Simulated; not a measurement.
# Defect calculation, host Si

The calculation used DFT r2SCAN, scalar-relativistic, plane waves, PAW. Settings: 500 eV cutoff, 2×2×2 k-mesh, shifted by half a step, Gaussian smearing of 0.01 eV, collinear spin in charge 0 alone.

Host crystal, relaxed:

```xyz
2
Lattice="0.0000 2.7219 2.7219 2.7219 0.0000 2.7219 2.7219 2.7219 0.0000" Properties=species:S:1:pos:R:3 pbc="T T T"
Si    4.0828    4.0828    4.0828
Si    2.7219    2.7219    2.7219
```

Supercell of 32 atoms, rows in host cell vectors: 1 -3 1; -3 1 1; 1 1 -3. Atoms relax at the host's cell from a start displaced at random by 0.06 Å near the defect, so other minima may exist. The cell is small, so energies carry finite-size errors of tenths of an eV. The host's Kohn–Sham gap is 0.77 eV. Atoms are taken from and returned to the elements' standard states. Charged cells are corrected for image charges with the computed static dielectric tensor (mean 11.7) and aligned with the host's potential at far atoms (alignment terms reach 0.37 eV; the program doubts the alignment in some charges, where it is up to 0.37 eV). No band-filling term is added, and the Fermi level counts from the host's valence band top.

With moments and this functional the run may sit in a state above the lowest one. Spin-orbit coupling is left out, which matters for the bands and energies of heavy elements. Starting moments were lost in some runs.

The defect is a foreign atom on a Si site at (0.750, 0.750, 0.750) of the host cell.

```json
{"charge": "+1", "E_f at the valence band top (eV)": "1.90", "over the neutral state (eV)": "0.04", "moment (μB)": "0.00", "largest move (Å)": "0.15", "atoms near the site": "4 Si at 2.44 Å"}
{"charge": "0", "E_f at the valence band top (eV)": "1.85", "over the neutral state (eV)": "0.00", "moment (μB)": "0.00", "largest move (Å)": "0.15", "atoms near the site": "4 Si at 2.42 Å"}
{"charge": "-1", "E_f at the valence band top (eV)": "2.26", "over the neutral state (eV)": "0.41", "moment (μB)": "0.00", "largest move (Å)": "0.13", "atoms near the site": "2 Si at 2.39 Å, 2 Si at 2.40 Å"}
```

Among the charges computed the stable one is 0 at the valence band top, changing to -1 at 0.41 eV. In charge +1 the extra carrier would gain by moving to a band edge of the host, so it isn't bound in the gap. In charge +1, 0, -1 the cell has partly filled bands: a level of the defect may be part filled, the carrier may sit in the host's bands, or levels may cross between the k points, so transitions that involve it are doubtful. Without the alignment that the program doubts, the level (+1/0) would lie at 0.22 eV, inside the gap, so these runs don't decide whether the defect changes charge there. Without the alignment that the program doubts, the level (0/-1) would lie at 0.78 eV, outside the gap, so these runs don't decide whether the defect changes charge there.

Question: Which element is it? Judge by the nearest distance in charge 0 and covalent radii.
A. Sr
B. S
C. Hf
D. W
E. Au

Answer: E. The nearest neighbour is Si at 2.42 Å, and the summed covalent radii with Si are 2.47 Å for Au, 2.86 Å for Hf, 2.16 Å for S, 3.06 Å for Sr, 2.73 Å for W, so Au fits best. Bonds can miss such sums by a tenth of an ångström or more.

Cost: 4 runs of about 66 core-minutes in all, on Arm Neoverse V1 (shared hosts).